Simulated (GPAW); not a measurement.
Runs of GPAW 26.7.0 on PtSe2 (Sudovikovite). Symmetry: P-3m1, No. 164, trigonal system. The conventional cell has a = 3.724 Å, b = 3.724 Å, c = 5.062 Å, α = 90.00°, β = 90.00°, γ = 120.00°. Pt (site symmetry -3m) has 6 Se at 2.49 Å as nearest neighbours. Se (site symmetry 3m) has 3 Pt at 2.49 Å as nearest neighbours. 

```tsv
task	level	potentials or basis	spin	cell	optimizer	fmax	max steps	band path	band points	gap on the mesh (eV)	pressure (GPa)	relaxed volume (Å³/atom)	largest force (eV/Å)
relaxation of cell and atoms	revPBE+D4	the program's PAW data sets (release 1.2.1) made for this functional, pw	off	relaxed	LBFGS	0.02 eV/Å	40	-	-	none	0.0	19.38	0.01
band structure	SOGGA	PAW data sets generated in the run's folder for this functional, pw	SOC, no magnetisation	as given	-	-	-	GMKGALHA,LM,KH	80	-	(b)	-	0.35
relaxation of cell and atoms	r2SCAN+D3(BJ)	GPAW PAW data sets (gpaw-data 1.2.1), pw	off	relaxed	BFGS	0.02 eV/Å	100	-	-	none	0.1	20.88	0.01
relaxation of cell and atoms	BLYP+D3(BJ)	PAW data sets generated in the run's folder for this functional, pw	off	relaxed	LBFGS	0.02 eV/Å	100	-	-	none	0.1	(a)	0.01
band structure	PBEint	PAW data sets generated in the run's folder for this functional, pw	SOC, no magnetisation	as given	-	-	-	GMKGALHA,LM,KH	80	-	3.2	-	0.38
```

Alike in all rows: k mesh 6 × 6 × 4; cutoff (eV) 600; smearing fermi-dirac 0.05 eV.

Fill in the values left out.

(a) 20.02; (b) 2.0.

Caveats: the real-space grid changes only in steps as the cell moves (some runs); pairwise dispersion overbinds metals, which lowers pressure and volume (some runs); spin-orbit coupling was added after a scalar SCF, so levels and gaps hold it while energy, forces, pressure and moments don't (some runs); this program's spin-orbit splittings come out too wide for heavy elements (some runs); the PAW data sets were made with another functional, which shifts forces and pressure a little (some runs).

A k mesh can miss the band edges, and rows without SOC leave out spin-orbit coupling on Pt, Se.

A gap of «none» marks a metal or a gap under the smearing width.

Runs at the PBE level aren't shown here.

Wall-clock times with 3 atoms in the input: SOGGA band structure, 46 s; PBEint band structure, 57 s; BLYP+D3(BJ) cell relaxation, 92 s; revPBE+D4 cell relaxation, 3.1 min; r2SCAN+D3(BJ) cell relaxation, 12 min. They ran on one thread of various AMD EPYC and Intel Xeon processors. This isn't a like-for-like benchmark. The hosts were shared with other jobs, which can slow a run.
